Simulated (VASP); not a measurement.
A run of VASP 6.6.1:

Contents of POSCAR:

```
TaP
1.0
   -1.6624996000      1.6624996000      5.7006965200
    1.6624996000     -1.6624996000      5.7006965200
    1.6624996000      1.6624996000     -5.7006965200
Ta P
2 2
Direct
    0.7495844200      0.7495844200      0.0000000000
    0.4995844200      0.9995844200      0.5000000000
    0.1664175700      0.1664175700      0.0000000000
    0.9164175700      0.4164175700      0.5000000000
```

File INCAR.step1:

```
SYSTEM = TaP
ALGO = Normal ; EDIFF = 1E-6
ENCUT = 520 ; GGA = PE
ISIF = 2 ; ISMEAR = -1
LASPH = .TRUE. ; LCHARG = .TRUE.
LMAXMIX = 4 ; LREAL = .FALSE.
LWAVE = .FALSE. ; NELM = 60
PREC = Accurate ; SIGMA = 0.05
```

KPOINTS.step1

```
k-points
0
G
  11 11 11
  0 0 0
```

INCAR.step2

```
SYSTEM = TaP
ALGO = Normal ; EDIFF = 1E-6
ENCUT = 520 ; GGA = PE
ICHARG = 11 ; ISIF = 2
ISMEAR = 0 ; LASPH = .TRUE.
LCHARG = .FALSE. ; LMAXMIX = 4
LREAL = .FALSE. ; LWAVE = .FALSE.
NELM = 60 ; PREC = Accurate
SIGMA = 0.05
```

File KPOINTS.step2:

```
path GXYSGZS1NPY1Z,XP
15
line-mode
reciprocal
 0.0000000000  0.0000000000  0.0000000000  G
-0.5000000000  0.5000000000  0.0000000000  X

-0.5000000000  0.5000000000  0.0000000000  X
-0.5000000000  0.5000000000 -0.0425243085  Y

-0.5000000000  0.5000000000 -0.0425243085  Y
-0.2712621542  0.2712621542 -0.2712621542  S

-0.2712621542  0.2712621542 -0.2712621542  S
 0.0000000000  0.0000000000  0.0000000000  G

 0.0000000000  0.0000000000  0.0000000000  G
 0.5000000000  0.5000000000 -0.5000000000  Z

 0.5000000000  0.5000000000 -0.5000000000  Z
 0.2712621542  0.7287378458 -0.7287378458  S1

 0.2712621542  0.7287378458 -0.7287378458  S1
 0.0000000000  0.5000000000 -0.5000000000  N

 0.0000000000  0.5000000000 -0.5000000000  N
-0.2500000000  0.7500000000 -0.2500000000  P

-0.2500000000  0.7500000000 -0.2500000000  P
 0.0425243085  0.9574756915 -0.5000000000  Y1

 0.0425243085  0.9574756915 -0.5000000000  Y1
 0.5000000000  0.5000000000 -0.5000000000  Z

-0.5000000000  0.5000000000  0.0000000000  X
-0.2500000000  0.7500000000 -0.2500000000  P
```

Potentials or basis: VASP PAW PBE potentials, release 64 (Ta_pv, P).

Launch:

```console
$ cat potpaw_PBE.64/Ta_pv/POTCAR potpaw_PBE.64/P/POTCAR > POTCAR
$ cp INCAR.step1 INCAR
$ cp KPOINTS.step1 KPOINTS
$ mpirun -np 1 vasp_std > vasp.out
$ cp INCAR.step2 INCAR
$ cp KPOINTS.step2 KPOINTS
$ mpirun -np 1 vasp_std > vasp.out
```

Hardware: 1 thread of Intel(R) Xeon(R) Platinum 8488C (Sapphire Rapids) (shared host).

Question: How long does it take, and how much memory?

Answer: Run time: 8.2 min on 1 thread of Intel(R) Xeon(R) Platinum 8488C (Sapphire Rapids), with other jobs on the host, peak memory 0.43 GiB. Counts: scf iterations 8, k points 165.
